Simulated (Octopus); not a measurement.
# BaO under changes of volume

One of the cells (20.797 Å³/atom); the others are scaled copies at fixed shape and fractional positions:

```xyz
2
Lattice="0.0000 2.7500 2.7500 2.7500 0.0000 2.7500 2.7500 2.7500 0.0000" Properties=species:S:1:pos:R:3 pbc="T T T"
Ba    0.0000    0.0000    0.0000
O     2.7500    2.7500    2.7500
```

```yaml
Program: Octopus 16.4
Functional: PBEsol
Potentials_or_basis: pseudodojo_pbesol (PseudoDojo 0.4, PBEsol)
Grid_spacing: 0.130 Å
k_mesh: 8 × 8 × 8
Occupations: fermi-dirac, width 0.05 eV
Spin: no spin polarisation
```

```csv
volume (Å³/atom),energy over the lowest point (meV/atom),gap on the mesh (eV)
19.549,24.64,1.57
19.965,11.68,1.67
20.381,3.57,1.75
20.797,0.00,1.83
21.213,0.52,1.90
21.629,4.90,1.97
22.045,?,?
```

What does the run at 22.045 Å³/atom give?

Energy over the lowest point 12.70 meV/atom; gap on the mesh 2.03 eV.

Worked out: A Birch-Murnaghan fit of order 3 (a polynomial in V^(-2/3)) to the other rows has its minimum at 20.95 Å³/atom with B0 = V·E''(V) = 78 GPa and B' = 3.1. It gives 12.79 meV/atom at 22.045 Å³/atom, against the run's 12.70. A parabola through the other rows of the gap, of slope 3.03 eV per unit of ln V (its deformation potential) there, extrapolates to 2.03 eV, against the run's 2.03.

Energies are extrapolated to zero smearing.

Caveats: the files of the heavy main-group elements may lack f projectors, which makes oxides come out too large; spin-orbit coupling is left out, which moves the levels of the heavy elements.

A mesh can miss the band edges.

Run times: 7 timed runs behind this (PBEsol equation of state; inputs of 2 atoms) took 2.2 to 3 min of wall time each (median 2.4 min), on one thread of AMD EPYC 9R45 (Zen 5). Launch command: `OMP_NUM_THREADS=1 octopus > out.log`. The hosts were shared, so the times are rough.
